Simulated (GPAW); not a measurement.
# SrFeO3 in GPAW: the effect of functional

Crystal: SrFeO3.

```
Sr Fe O
1.0
     3.82881    0.00000    0.00000
     0.00000    3.82881    0.00000
     0.00000    0.00000    3.82881
Sr Fe O
1 1 3
Direct
  0.00000 0.00000 0.00000
  0.50000 0.50000 0.50000
  0.50000 0.50000 0.00000
  0.50000 0.00000 0.50000
  0.00000 0.50000 0.50000
```

The cell is a database's computed one.

Alike in all runs:

```yaml
Program: GPAW 26.7.0
Task: band structure
Cutoff: 800 eV
Basis: pw
k_mesh: 5 × 5 × 5
Occupations: fermi-dirac, width 0.05 eV
Spin: collinear spin, ferromagnetic start
Starting_moments: "[0.0, 3.0, 0.0, 0.0, 0.0] μB"
```

Problem. One run gave: pressure -4.7 GPa; moment 3.10 μB. Which functional did it use?
A. RPBE
B. revPBE
C. r2SCAN
D. PBEsol
E. LDA

Solution. D.

| functional | potentials or basis | pressure (GPa) | moment (μB) |
| --- | --- | --- | --- |
| LDA | the program's PAW data sets (release 1.2.1) made for this functional | -11.8 | 3.09 |
| PBE | GPAW PAW data sets (gpaw-data 1.2.1) | 2.4 | 3.10 |
| PBEsol | PAW data sets generated in the run's folder for this functional | -4.7 | 3.10 |
| RPBE | the program's PAW data sets (release 1.2.1) made for this functional | 7.9 | 3.11 |
| revPBE | the program's PAW data sets (release 1.2.1) made for this functional | 6.4 | 3.10 |
| BLYP | PAW data sets generated in the run's folder for this functional | 6.5 | 3.09 |
| r2SCAN | GPAW PAW data sets (gpaw-data 1.2.1) | 1.0 | 3.80 |

Caveats: a cell with one magnetic atom can't hold antiferromagnetic order, which such compounds often take; the PAW data sets were made with another functional, which shifts forces and pressure a little (some runs).

Wall time of the runs with 5 atoms in the input: LDA band structure, 2.3 min; PBE band structure, 2.3 min; PBEsol band structure, 2.4 min; revPBE band structure, 2.4 min; RPBE band structure, 2.5 min; BLYP band structure, 2.7 min; r2SCAN band structure, 5.6 min. They ran on one thread of Arm Neoverse V2. The times give a sense of scale, and aren't a controlled comparison. The hosts were shared with other jobs, which can slow a run.
